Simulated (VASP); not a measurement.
A run of VASP 6.6.1 is set up as follows.

The input INCAR:

```
SYSTEM = Ti3Si
PREC = Accurate ; ENCUT = 520
EDIFF = 1E-6 ; ISMEAR = 0
SIGMA = 0.1 ; LREAL = .False.
LASPH = .True. ; NELM = 100
ALGO = Fast ; ISIF = 2
LWAVE = .False. ; LCHARG = .False.
GGA = PE ; NBANDS = 28
```

The input KPOINTS:

```
regular mesh
0
Gamma
  12 12 12
  0 0 0
```

POSCAR

```
Ti3Si
1.0
    0.0000000000     -3.1411059125      3.1411059125
    3.1411059125     -3.1411059125      0.0000000000
    3.1411059125      0.0000000000      3.1411059125
Ti Si
3 1
Direct
    0.0000000000      0.0000000000      0.0000000000
    0.2500000000      0.2500000000      0.2500000000
    0.5000000000      0.5000000000      0.5000000000
    0.7500000000      0.7500000000      0.7500000000
```

Potentials or basis: VASP PAW PBE potentials, release 64 (Ti_sv, Si).

The run is started by

```console
$ cat potpaw_PBE.64/Ti_sv/POTCAR potpaw_PBE.64/Si/POTCAR > POTCAR
$ mpirun -np 1 vasp_std > vasp.out
```

Estimate the band gap on the k mesh.

none (metal or under the smearing width).

Estimate the pressure.

-0.2 GPa.

Cost: the PBE single point behind this (4 atoms in its input) took 3.5 min (wall time) on one MPI rank of AMD EPYC 9R45 (Zen 5). The host was shared with other jobs, which can slow a run.
